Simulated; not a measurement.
Defect calculation, host ZnO

Method: DFT PBE, scalar-relativistic, plane waves, PAW. Settings: 420 eV cutoff, 2×2×2 k-mesh, shifted by half a step, Gaussian smearing of 0.01 eV, collinear spin in charge +1, -1 alone.

Host crystal, relaxed:

```xyz
4
Lattice="3.2794 0.0000 0.0000 -1.6397 2.8400 0.0000 0.0000 0.0000 5.2932" Properties=species:S:1:pos:R:3 pbc="T T T"
Zn    1.6397    0.9467    2.6498
Zn    0.0000    1.8934    0.0032
O     1.6397    0.9467    4.6565
O     0.0000    1.8934    2.0099
```

Supercell of 36 atoms, rows in host cell vectors: -2 -1 -1; 1 2 -1; 1 -1 -1. Atoms relax at the host's cell from a start displaced at random by 0.05 Å near the defect, so other minima may exist. The cell is small, so energies carry finite-size errors of tenths of an eV. The host's Kohn–Sham gap is 0.74 eV. Atoms are taken from and returned to the elements' standard states. Charged cells are corrected for image charges with the computed static dielectric tensor (mean 10.9) and aligned with the host's potential at far atoms (alignment terms reach 0.50 eV). No band-filling term is added, and the Fermi level counts from the host's valence band top.

Starting moments were lost in some runs.

The defect is a foreign atom on a Zn site at (0.667, 0.333, 0.501) of the host cell.

```json
{"charge": "+1", "E_f at the valence band top (eV)": "1.23", "over the neutral state (eV)": "0.14", "moment (μB)": "0.00", "largest move (Å)": "0.21", "atoms near the site": "3 O at 2.18 Å, 1 O at 2.19 Å"}
{"charge": "0", "E_f at the valence band top (eV)": "1.08", "over the neutral state (eV)": "0.00", "moment (μB)": "0.00", "largest move (Å)": "0.21", "atoms near the site": "3 O at 2.18 Å, 1 O at 2.19 Å"}
{"charge": "-1", "E_f at the valence band top (eV)": "3.23", "over the neutral state (eV)": "2.14", "moment (μB)": "0.50", "largest move (Å)": "0.22", "atoms near the site": "1 O at 2.18 Å, 3 O at 2.19 Å"}
```

Among the charges computed the stable one is 0 at the valence band top and stays so across the gap. In charge +1, -1 the extra carrier would gain by moving to a band edge of the host, so it isn't bound in the gap. In charge +1, -1 the cell has partly filled bands: a level of the defect may be part filled, the carrier may sit in the host's bands, or levels may cross between the k points, so transitions that involve it are doubtful. Fractional moments come from partly filled bands of the small cell.

Q: Which element is it? Judge by the nearest distance in charge 0 and covalent radii.
A. Cd
B. Ba
C. Ca
D. Ga
E. F

A: A. The nearest neighbour is O at 2.18 Å, and the summed covalent radii with O are 2.81 Å for Ba, 2.42 Å for Ca, 2.10 Å for Cd, 1.23 Å for F, 1.88 Å for Ga, so Cd fits best. Bonds can miss such sums by a tenth of an ångström or more.

Time and hardware: 7 of the runs behind this (inputs of 2 to 36 atoms) took 4.3 s to 3.1 min of wall time each (median 39 s), on 1 to 4 threads of Arm Neoverse V2 or Intel Xeon 6975P-C (Granite Rapids), where recorded. Of these: PBE single point, 4.3 s on 4 threads; PBE relaxation (3 runs), 72 s to 3.1 min each on 4 threads. Launch command of the longest: `dft run input.yaml --threads 4 --pin off --max-ram 10240MiB --backend cpu --events-out ev --progress --plain --runs-dir out`. The times give a sense of scale, and aren't a controlled comparison. Some machines were shared with other jobs. The program was a development build.
